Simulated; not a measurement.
LaNiC2:

```
La Ni C
1.0
     3.99680    0.00000    0.00000
     0.00000    2.26940    3.05973
     0.00000   -2.26940    3.05973
La Ni C
1 1 2
Cartesian
  0.0000 0.0000 0.0033
  1.9984 0.0000 3.7425
  1.9984 -0.6792 1.8447
  1.9984 0.6792 1.8447
```

The cell is a database's computed one.

Base run:

- Program: an electronic-structure code
- Functional: PBEsol
- Potentials or basis: built-in PAW
- Cutoff: 420 eV
- Density cutoff: 1680 eV
- k mesh: 7 × 7 × 7
- Occupations: fermi-dirac, width 0.05 eV
- Spin: collinear spin, ferromagnetic start
- Starting moments: [0.0, 1.0, 0.0, 0.0] μB
- Hubbard terms: La f U = 6 eV, Ni d U = 5.3 eV

Its results: band gap on the k mesh none (metal or under the smearing width); pressure -0.7 GPa; net moment 0.00 μB per cell; largest force 0.241 eV/Å.

Problem. The run is repeated on the same cell with these changes: functional from PBEsol to r2SCAN; cutoff from 420 eV to 500 eV; density cutoff from 1680 eV to 2000 eV. What comes out?

Solution. Band gap on the k mesh none (metal or under the smearing width); pressure 3.1 GPa; net moment 0.00 μB per cell; largest force 0.562 eV/Å.

Caveats: the magnetic or orbital state may not be the lowest; the PAW data sets come from PBE, with cores solved anew for the run's functional, which leaves a small shift of forces and pressure; the U is typed as a test and isn't derived for this compound.

Not every run made on this cell is shown here.

Wall times with 4 atoms in the input: PBEsol+U band structure, 86 s on 2 threads of AMD EPYC (Zen 3); r2SCAN+U band structure, 2.8 min on 2 threads of Arm Neoverse V2. Launch command: `dft run input.yaml --threads 2 --pin off --max-ram 5120MiB --backend cpu --events-out ev --progress --plain --runs-dir out`. The times give a sense of scale, and aren't a controlled comparison. The hosts were shared, and the program was a development build.
